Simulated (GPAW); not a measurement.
The system is TiRh.

```
Rh Ti
1.0
     3.11520    0.00000    0.00000
     0.00000    3.11520    0.00000
     0.00000    0.00000    3.11520
Rh Ti
1 1
Direct
  0.00000 0.00000 0.00000
  0.50000 0.50000 0.50000
```

The cell comes from a database or a generator and needn't be the stable form of this composition.

Program: GPAW 26.7.0. Alike in all runs: no spin polarisation; cell as given; smearing fermi-dirac 0.05 eV.

Order these runs on this cell by their pressure, lowest first.
A. level PBEsol; potentials or basis PAW data sets generated in the run's folder for this functional, pw; k mesh 9 × 9 × 9; cutoff (eV) 600; maxiter 150; band path GXMGRX,MR; band points 100
B. level LDA; potentials or basis the program's PAW data sets (release 1.2.1) made for this functional, pw; k mesh 9 × 9 × 9; cutoff (eV) 600; maxiter 150; band path GXMGRX,MR; band points 100
C. level r2SCAN; potentials or basis GPAW PAW data sets (gpaw-data 1.2.1), pw; k mesh 7 × 7 × 7; cutoff (eV) 500; maxiter 120; convergence default

B (-12.4 GPa), A (-7.2 GPa), C (-3.3 GPa).

Caveats: the cutoff is short for stress and forces, so pressures can be off by a GPa or more (some runs); the PAW data sets were made with another functional, which shifts forces and pressure a little (some runs).

Not every run made on this cell is shown here.

Wall times with 2 atoms in the input: LDA band structure, 45 s on one thread of Arm Neoverse V2; PBEsol band structure, 47 s on one thread of Arm Neoverse V2; r2SCAN single point, 53 s on one thread of Intel Xeon Platinum 8259CL (Skylake/Cascade Lake). This isn't a like-for-like benchmark. The hosts were shared with other jobs, which can slow a run.
